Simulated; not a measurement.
# RbAuBr3: reading a single point

```
CELL_PARAMETERS angstrom
0.00000 7.25989 0.00000
3.17487 -3.62995 5.51031
5.36500 3.62995 -5.51031
ATOMIC_POSITIONS crystal
Br 0.29230 0.21370 0.62910
Br 0.70770 0.78630 0.37090
Au 0.00000 0.00000 0.00000
Rb 0.76620 0.27800 0.74560
Rb 0.23380 0.72200 0.25440
Au 0.50000 0.50000 0.50000
Br 0.27970 0.25020 0.16380
Br 0.19330 0.74980 0.83620
Br 0.72030 0.74980 0.83620
Br 0.80670 0.25020 0.16380
```

Level: PBE, no spin polarisation; 420 eV; 5×5×5 Γ-centred mesh; fermi-dirac occupations (width 0.1 eV); the program, fixed geometry.

**Stress.** The pressure is 3.1 GPa (compression positive), so with the atoms held at these fractions the cell would first expand; the forces are large, so a full relaxation may end otherwise. The principal stresses 1.7, 2.1, 5.4 GPa differ, so its shape would change too.
**Forces.** The largest is on Br1 (and as large on other atoms): 1.97 eV/Å, components (-0.23, 0.00, -1.96). It makes 179° with the line to a nearest neighbour, Au6 at 2.30 Å, pointing away from it.
**Electronic structure.** The gap is 0.95 eV, indirect (the least direct gap found is 1.01 eV).
**Band edges.** Within 0.7 eV of the edges, the states project mainly on Br p (69 %) and Au d (25 %) below the gap and on Br p (67 %) and Au d (29 %) above it.

Origin: a database entry at a rescaled volume. Caveats: no spin-orbit coupling, which can shift this gap by tenths of an eV; atoms or cell far from equilibrium.

Time and hardware: the run behind this (10 atoms in its input) needed 68 s of wall time on one thread (processor not recorded). The program was a development build.
